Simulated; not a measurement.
# MnIr: moving Mn off its site

MnIr, P4/mmm, a = 2.726 Å, c = 3.643 Å (as given, not relaxed at this level: -20.3 GPa). The structure is a COD entry; whether it is the stable form wasn't checked. The program: PBEsol, PAW, 420 eV, Γ-centred 18×18×14 mesh on 2 atoms, Gaussian smearing 0.15 eV; collinear spin, largest moment 1.7 μB.

```xyz
2
Lattice="2.7259 0.0000 0.0000 0.0000 2.7259 0.0000 0.0000 0.0000 3.6430" Properties=species:S:1:pos:R:3 pbc="T T T"
Mn    1.3629    1.3629    1.8215
Ir    0.0000    0.0000    0.0000
```

Atom 1 (Mn) moves by x along the unit vector (0.000, 1.000, 0.000), with its periodic images; all else is held. y is the free energy of the cell over the start, F the force along the path summed over the moved atoms. Symmetry makes y even in x.

| x (Å) | y (meV) | F (eV/Å) |
| --- | --- | --- |
| -0.1000 | ? | ? |
| -0.0500 | 4.73 | 0.19 |
| 0.0000 | 0.00 | 0.00 |
| 0.0125 | 0.30 | -0.05 |
| 0.0250 | 1.18 | -0.09 |
| 0.0375 | 2.66 | -0.14 |
| 0.0625 | 7.40 | -0.24 |
| 0.0750 | 10.65 | -0.28 |
| 0.0875 | 14.51 | -0.33 |

Fit y = c2 x² + c4 x⁴ to the energies of the other rows, give the force constant, and predict energy and force of the missing row.

Least squares on the rows shown. y = 1891.2 x² + 497.68 x⁴. The force constant is 2 c2 = 3.78 eV/Å², for the cell as given, at -20.3 GPa (for all images moving together, not for a lone atom). The force −dy/dx at the missing row is 0.38 eV/Å (computed 0.38). At x = -0.1000 the fit asked for gives 18.96 meV. The run gave 18.96 meV, the same to the digits shown.

Only parallel moments were tried here. The moments are parallel here; the real alloy orders antiferromagnetically, with another cell and stiffness. Spin–orbit coupling is left out, which can shift energies with elements as heavy as these.

Time and hardware: 9 of the runs behind this (PBEsol single point; inputs of 2 atoms) took 29 to 85 s of wall time each (median 80 s), on one thread of Intel Xeon 6975P-C (Granite Rapids). Launch command: `dft run input.yaml --threads 1 --pin off --max-ram 2560MiB --backend cpu --events-out ev --progress --plain --runs-dir out`. The hosts were shared, so the times are rough. The program was a development build.
